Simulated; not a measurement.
## CaMgAsO4F: what each run costs

Cell: 16 atoms, space group Cc, a = 5.584 Å, b = 5.584 Å, c = 7.045 Å, α = 103.62°, β = 103.62°, γ = 106.42°.

All runs are DFT with the program on 1 thread of Arm Neoverse V2 (aarch64; 8 cores open to the job, memory cap 3.0 GiB, no GPU), a shared host.

Task: Rank the runs by wall time, shortest first.
A. relaxation of the ions, PBE, 420 eV, 5×5×4 k-points, smearing 0.02 eV
B. single point, PBE, 420 eV, 5×5×4 k-points, smearing 0.02 eV
C. single point at relaxed positions, r2SCAN, 500 eV, 5×5×4 k-points, smearing 0.02 eV

Result: B (63 s, 0.67 GiB), C (2.1 min, 1.1 GiB), A (3.8 min, 0.76 GiB).
